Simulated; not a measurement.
**ScAs (Fm-3m): equation of state with a fit, by script**

Where is the equilibrium volume of ScAs (Fm-3m), and how stiff is it? Wanted for ScAs (Fm-3m): an equation of state with a fit.

Computed with an electronic-structure code, driven from Python. Level of theory: DFT PBEsol, plane waves, PAW.

## (1) Starting point

The structure is cubic, space group Fm-3m (No. 225). Conventional cell: a = 5.464 Å, b = 5.464 Å, c = 5.464 Å, α = 90.00°, β = 90.00°, γ = 90.00°. Around Sc (site symmetry m-3m) lie 6 As at 2.73 Å. Around As (site symmetry m-3m) lie 6 Sc at 2.73 Å.

The script holds or builds the structure itself.

## (2) Script

Contents of eos_scas.py:

```python
import dft as az
from ase.eos import EquationOfState
from ase.units import GPa
import numpy as np

WIDTH_EV = 0.15
ECUT = 550
KMESH = (9, 9, 9)

vectors0 = np.array([
    [0.0, 2.732, 2.732],
    [2.732, 0.0, 2.732],
    [2.732, 2.732, 0.0],
])
sites = [
    ("Sc", [0.0, 0.0, 0.0]),
    ("As", [0.5, 0.5, 0.5]),
]


def crystal_on(cell):
    crystal = az.Crystal(lattice=az.Lattice.of(cell))
    for symbol, position in sites:
        crystal = crystal.atom(symbol, position)
    return crystal

volumes, energies, pressures = [], [], []
for scale in np.linspace(0.88, 1.12, 7):
    cell = vectors0 * scale ** (1 / 3)
    setup = crystal_on(cell).calculation()
    setup = setup.occupations(az.OccupationsMethod.FERMI_DIRAC, width=WIDTH_EV)
    setup = setup.functional(az.Functional.PBESOL)
    setup = setup.basis(ECUT)
    setup = setup.kpoints(*KMESH)
    setup = setup.stress()
    summary = setup.run(threads=1, pin="off").report
    volumes.append(abs(np.linalg.det(cell)) / len(sites))
    energies.append(summary["free_energy_ev"] / len(sites))
    pressures.append(np.trace(summary["stress_gpa"]) / 3)
    print(f"V = {volumes[-1]:8.4f} A^3/atom  F = {energies[-1]:.5f} eV/atom  P = {pressures[-1]:8.3f} GPa")

eos = EquationOfState(volumes, energies, eos="vinet")
v0, e0, bulk = eos.fit()
print(f"V0 = {v0:.4f} A^3/atom, E0 = {e0:.5f} eV/atom, B = {bulk / GPa:.1f} GPa")
eos.plot("eos.png")
```

## (3) The input behind the calls

The engine receives this input (first run):

```yaml
crystal:
  lattice:
    - [0.0, 2.6180318098991053, 2.6180318098991053]
    - [2.6180318098991053, 0.0, 2.6180318098991053]
    - [2.6180318098991053, 2.6180318098991053, 0.0]
  atoms:
    - { symbol: Sc, position: [0.0, 0.0, 0.0] }
    - { symbol: As, position: [0.5, 0.5, 0.5] }
basis:
  ecutwfc: 550.0
kpoints:
  mp_grid:
    grid: [9, 9, 9]
hamiltonian:
  xc: pbesol
scf:
  occupations:
    method: fermi_dirac
    width: 0.15
output:
  stress: true
```

## (4) The run

Launch:

```sh
> python eos_scas.py
```

What it wrote:

```text
V =  17.9442 A^3/atom  F = -3463.56410 eV/atom  P =   11.032 GPa
V =  18.7599 A^3/atom  F = -3463.60579 eV/atom  P =    5.534 GPa
V =  19.5755 A^3/atom  F = -3463.62218 eV/atom  P =    1.060 GPa
V =  20.3912 A^3/atom  F = -3463.61798 eV/atom  P =   -2.585 GPa
V =  21.2068 A^3/atom  F = -3463.59700 eV/atom  P =   -5.557 GPa
V =  22.0225 A^3/atom  F = -3463.56234 eV/atom  P =   -7.976 GPa
V =  22.8381 A^3/atom  F = -3463.51656 eV/atom  P =   -9.941 GPa
V0 = 19.7963 A^3/atom, E0 = -3463.62291 eV/atom, B = 92.6 GPa
```

It took 25 s on 1 thread of Intel Xeon Platinum 8259CL at 2.50GHz (Skylake/Cascade Lake), shared host; peak memory 0.46 GiB.

## (5) Inputs of later runs

The engine's inputs for some of the other runs:

Run 4, against run 1:

```diff
@@ -3,3 +3,3 @@
-    - [0.0, 2.6180318098991053, 2.6180318098991053]
-    - [2.6180318098991053, 0.0, 2.6180318098991053]
-    - [2.6180318098991053, 2.6180318098991053, 0.0]
+    - [0.0, 2.732, 2.732]
+    - [2.732, 0.0, 2.732]
+    - [2.732, 2.732, 0.0]
```

Run 6, against run 1:

```diff
@@ -3,3 +3,3 @@
-    - [0.0, 2.6180318098991053, 2.6180318098991053]
-    - [2.6180318098991053, 0.0, 2.6180318098991053]
-    - [2.6180318098991053, 2.6180318098991053, 0.0]
+    - [0.0, 2.802992571792442, 2.802992571792442]
+    - [2.802992571792442, 0.0, 2.802992571792442]
+    - [2.802992571792442, 2.802992571792442, 0.0]
```

Run 7, against run 1:

```diff
@@ -3,3 +3,3 @@
-    - [0.0, 2.6180318098991053, 2.6180318098991053]
-    - [2.6180318098991053, 0.0, 2.6180318098991053]
-    - [2.6180318098991053, 2.6180318098991053, 0.0]
+    - [0.0, 2.8371787772514434, 2.8371787772514434]
+    - [2.8371787772514434, 0.0, 2.8371787772514434]
+    - [2.8371787772514434, 2.8371787772514434, 0.0]
```

## (6) The runs side by side

From the records of these 7 runs:

| run | volume (Å³/atom) | energy from run 3 (meV/atom) | pressure (GPa) | SCF cycles | CPU time (s) |
| --- | --- | --- | --- | --- | --- |
| 1 | 17.944 | 58.08 | 11.03 | 6 | 1.8 |
| 2 | 18.760 | 16.40 | 5.53 | 7 | 2.6 |
| 3 | 19.576 | 0.00 | 1.06 | 7 | 2.3 |
| 4 | 20.391 | 4.20 | -2.59 | 6 | 2.1 |
| 5 | 21.207 | 25.18 | -5.56 | 6 | 4.3 |
| 6 | 22.022 | 59.84 | -7.98 | 6 | 4.8 |
| 7 | 22.838 | 105.63 | -9.94 | 6 | 2.6 |

Energies are free energies F = E - TS of the smeared occupations. 

## (7) Outcome

```
                      quantity            value
                 runs compared                7
               range of energy  105.63 meV/atom
lowest point, volume (Å³/atom)           19.576
      equilibrium volume (fit)    19.80 Å³/atom
            bulk modulus (fit)           92 GPa
```

A third-order Birch-Murnaghan fit through the 7 points (the script's own form differs a little) has its minimum at 19.80 Å³ an atom, 2.9 % below the typed cell, with a bulk modulus of 92 GPa and dB/dP = 4.0. From that minimum the energy rises by 58.8 meV an atom on the compressed side and 106.3 meV on the expanded side. Reading the output:
- No spin polarisation was allowed.
- A Fermi-Dirac width this large means warm electrons, whose thermal share enters the free energy.
- Pressure is positive in compression.
